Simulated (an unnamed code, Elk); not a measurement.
## MgSe: strain and displacement

```
Mg Se
1.0
     0.00000    2.72550    2.72550
     2.72550    0.00000    2.72550
     2.72550    2.72550    0.00000
Mg Se
1 1
Direct
  0.00000 0.00000 0.00000
  0.50000 0.50000 0.50000
```

Atoms are numbered in the order listed.

Conventional cell: a = 5.451 Å, b = 5.451 Å, c = 5.451 Å, α = 90.00°, β = 90.00°, γ = 90.00°. Mg (atom 1) has 6 Se at 2.73 Å as nearest neighbours. Around Se (atom 2) lie 6 Mg at 2.73 Å.

The cell is COD entry 9008673, as deposited and not checked against the literature; nothing was relaxed. It is an old determination, and later ones may differ.

Theory: Elk 11.2.3 with local patches, DFT, PBE, all-electron APW+lo, Dirac cores, scalar-relativistic bands.

Settings: a Γ-centred 9×9×9 k mesh, Fermi–Dirac smearing of 0.0272 eV, R·Kmax = 8 on the mean sphere radius, lmax = 10, no spin polarisation; Elk's stock basis has no local orbital for empty d or f shells, so empty levels can lie too high; the unnamed code's LAPW agrees with Elk's plain run of this crystal within 0.15 eV in the gap (where the two part, Elk's levels and gaps are left out).

Semilocal functionals give too small gaps.

x, y and z are the Cartesian axes of the cell as listed; fractional coordinates follow a strain, and an engineering shear is twice the off-diagonal strain component.

Vzz stands for the principal value of largest size of the field-gradient tensor, whatever its axis.

One change gave: Vzz in 10²¹ V/m²: Mg1 0 → 0.03 (η = 0.98), Se2 0 → -0.61 (η = 0.92); gap on the k mesh 1.95 → 1.90 eV. Which change was it?
A. xy engineering shear strain of -1 %
B. atom 1 (Mg) moved by (0.0000, 0.0000, 0.0700) Å
C. xy engineering shear strain of +2 %

A. For xy engineering shear strain of +2 %: Vzz in 10²¹ V/m²: Mg1 0 → 0.05 (η = 0.96), Se2 0 → -1.21 (η = 0.94); gap on the k mesh 1.95 → 1.84 eV. For atom 1 (Mg) moved by (0.0000, 0.0000, 0.0700) Å: Vzz in 10²¹ V/m²: Mg1 0 → -0.04 (η = 0.00), Se2 0 → -0.13 (η = 0.00); gap on the k mesh 1.95 → 1.95 eV.

Wall time of the runs with 2 atoms in the input: unnamed code, 12 s. They ran on one thread of AMD EPYC 9R45 (Zen 5) or Arm Neoverse V1 (where recorded). Each time covers all that its run computed. Some hosts were shared with other jobs. The unnamed code was a development build.
